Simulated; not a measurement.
# KCl: a run for elastic constants

Wanted: a converged run for elastic constants for KCl, and a check of what comes out. The structure is shown as the input types it.

Program: an electronic-structure code. Level of theory: Kohn-Sham DFT, with the functional, basis and potentials that each input names (as first typed). These are calculated values, not measurements.

1 further run of the same task is left out (set aside as unsound or not needed).

**1. The structure to begin with**

The structure is cubic, space group Fm-3m (No. 225). The conventional cell has a = 6.065 Å, b = 6.065 Å, c = 6.065 Å, α = 90.00°, β = 90.00°, γ = 90.00°. K (site symmetry m-3m) has 6 Cl at 3.03 Å as nearest neighbours. Cl (site symmetry m-3m) is surrounded by 6 K at 3.03 Å.

As a file:

```xyz
2
Lattice="0.0000 3.0326 3.0326 3.0326 0.0000 3.0326 3.0326 3.0326 0.0000" Properties=species:S:1:pos:R:3 pbc="T T T"
K     0.0000    0.0000    0.0000
Cl    3.0326    3.0326    3.0326
```

**2. The run**

The input, input.yaml:

```yaml
crystal:
  lattice:
    - [0.0, 3.03258304186, 3.03258304186]
    - [3.03258304186, 0.0, 3.03258304186]
    - [3.03258304186, 3.03258304186, 0.0]
  atoms:
    - { symbol: K, position: [0.0, 0.0, 0.0] }
    - { symbol: Cl, position: [0.5, 0.5, 0.5] }
kpoints:
  mp_grid: { grid: [6, 6, 6] }
scf:
  occupations: { method: fixed }
  max_iter: 50
hamiltonian:
  xc: pbesol
  pseudopotentials: { kind: all_electron, lapw: { basis_error: 0.0005 } }
  hubbard: { sites: [{ species: Cl, l: p, u_eff: 40.0 }] }
elastic:
  mode: relaxed_ion
  stencil: two_point
  amplitude: 0.003
```

Launch:

```console
dft run input.yaml --threads 1 --pin off --max-ram 2560MiB --backend cpu --events-out ev --progress --plain --runs-dir out
```

**Question.** How will this run end, and is anything wrong with its input?

This run ends as converged. Convergence says nothing about whether the input makes sense.

In the input, hamiltonian.hubbard.sites is [{species: Cl, l: p, u_eff: 40.0}]. The Hubbard parameter is far from any physical value.

Run again and compare: delete hamiltonian.hubbard.sites.

Timing: of two timed runs behind this (inputs of 2 atoms), the shorter needed 22 s of wall time and the longer 25 s, on one thread of Arm Neoverse V2. For example: PBEsol elastic-constant run, 22 s. The hosts were shared, so the times are rough. The program was a development build.
